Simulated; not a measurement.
ZrS₂ (P-3m1) from a database structure, relaxed with r2SCAN+rVV10 in a PAW code. It is trigonal, P-3m1 (No. 164); a = 3.674 Å, c = 5.857 Å in the conventional setting, 22.83 Å³ an atom. Zr has 6 S at 2.57 Å; S has 3 Zr at 2.57 Å.

The axes x, y and z are those of this cell:
```
Zr S
1.0
     3.67436    0.00000    0.00000
    -1.83718    3.18209    0.00000
     0.00000    0.00000    5.85714
Zr S
1 2
Direct
  0.00000 0.00000 0.00000
  0.66667 0.33333 0.75376
  0.33333 0.66667 0.24624
```

Unstrained: PBE gives an indirect gap of 0.877 eV, from k = (-0.089, 0.042, 0) to L; the least direct gap is 1.502 eV at Γ. With r2SCAN the valence top lies at k = (-0.089, 0.042, 0) and the conduction bottom at L, 1.181 eV higher; the smallest vertical gap, at Γ, is 1.811 eV. The HSE06 gap is indirect, 1.666 eV (k = (-0.089, 0.042, 0) to L), below the direct gap of 2.381 eV at Γ. Meshes: PBE 12×12×4, r2SCAN 12×12×4, HSE06 6×6×4. Strains are changes of length per length. After each strain the atoms were relaxed again with r2SCAN+rVV10 within the symmetry that the strain leaves, so tilts or polar shifts that break it weren't tested; points keep the names that they have in the unstrained zone. The values are computed, spin-unpolarised, and not measurements.

(1) Apply uniaxial +3.42 % along z, other directions held. How far does the gap move, against the unstrained cell?

(2) Estimate what epitaxial -5.11 % in the xy plane, free normal strain +2.18 % does to the gap.

(3) Apply uniaxial +3.96 % along y, other directions held. How far does the gap move, against the unstrained cell?

(4) Apply biaxial -2.91 % in x and y, z held. How far does the gap move, against the unstrained cell?

(5) Order the strained cells by their HSE06 gap, smallest first.
A. uniaxial +3.96 % along y, other directions held
B. biaxial -2.91 % in x and y, z held
C. epitaxial -5.11 % in the xy plane
D. uniaxial +3.42 % along z, other directions held

Answers

(1) PBE: the gap goes from 0.877 to 1.005 eV (+0.128 eV); the edges go from (-0.089, 0.042, 0) → L to Γ–K (0.20) → L. r2SCAN: the gap goes from 1.181 to 1.314 eV (+0.133 eV); the edges go from (-0.089, 0.042, 0) → L to Γ–K (0.20) → L. HSE06: the gap goes from 1.666 to 1.811 eV (+0.145 eV); the edges go from (-0.089, 0.042, 0) → L to Γ–K (0.20) → L.

(2) PBE: the gap goes from 0.877 to 0.299 eV (-0.578 eV); the edges go from (-0.089, 0.042, 0) → L to Γ → L. r2SCAN: the gap goes from 1.181 to 0.597 eV (-0.584 eV); the edges go from (-0.089, 0.042, 0) → L to Γ → L. HSE06: the gap goes from 1.666 to 1.010 eV (-0.656 eV); the edges go from (-0.089, 0.042, 0) → L to Γ → L.

(3) PBE: the gap goes from 0.877 to 0.934 eV (+0.057 eV); the L points, equivalent before, split by 90 meV, and the conduction bottom lies at those like (0, 1/2, 1/2); the edges go from (-0.089, 0.042, 0) → L to (-0.099, 0.047, 0) → L. r2SCAN: the gap goes from 1.181 to 1.233 eV (+0.052 eV); the L points, equivalent before, split by 97 meV, and the conduction bottom lies at those like (0, 1/2, 1/2); the edges go from (-0.089, 0.042, 0) → L to (-0.099, 0.047, 0) → L. HSE06: the gap goes from 1.666 to 1.728 eV (+0.062 eV); the L points, equivalent before, split by 109 meV, and the conduction bottom lies at those like (0, 1/2, 1/2); the edges go from (-0.089, 0.042, 0) → L to (-0.099, 0.047, 0) → L.

(4) PBE: the gap goes from 0.877 to 0.652 eV (-0.225 eV); the edges go from (-0.089, 0.042, 0) → L to Γ → L. HSE06: the gap goes from 1.666 to 1.410 eV (-0.256 eV); the edges go from (-0.089, 0.042, 0) → L to Γ → L.

(5) C (1.01 eV), B (1.41 eV), A (1.73 eV), D (1.81 eV).

Where an edge lies off the special points, it is a point of the mesh or the k point where a search put PBE's edge or least direct gap, reused for the other functionals, whose own edges may lie a little apart.

Coordinates of k points refer to the reciprocal vectors of the primitive cell of the runs.

The meshes of the hybrids are coarse, so their gaps aren't converged to the digits shown.

Wall time of the runs with 3 atoms in the input: PBE single point (5 runs), 1.5 to 3.6 s each; r2SCAN single point (4 runs), 3 to 7.7 s each; HSE06 single point (5 runs), 45 to 76 s each. They ran on 4 threads of Intel Xeon Platinum 8259CL (Skylake/Cascade Lake). Launch command: `dft run input.yaml --threads 4 --pin off --max-ram 5529MiB --backend cpu --events-out ev --progress --plain --runs-dir out`. Each time covers all that its run computed. The hosts were shared with other jobs. The program was a development build.
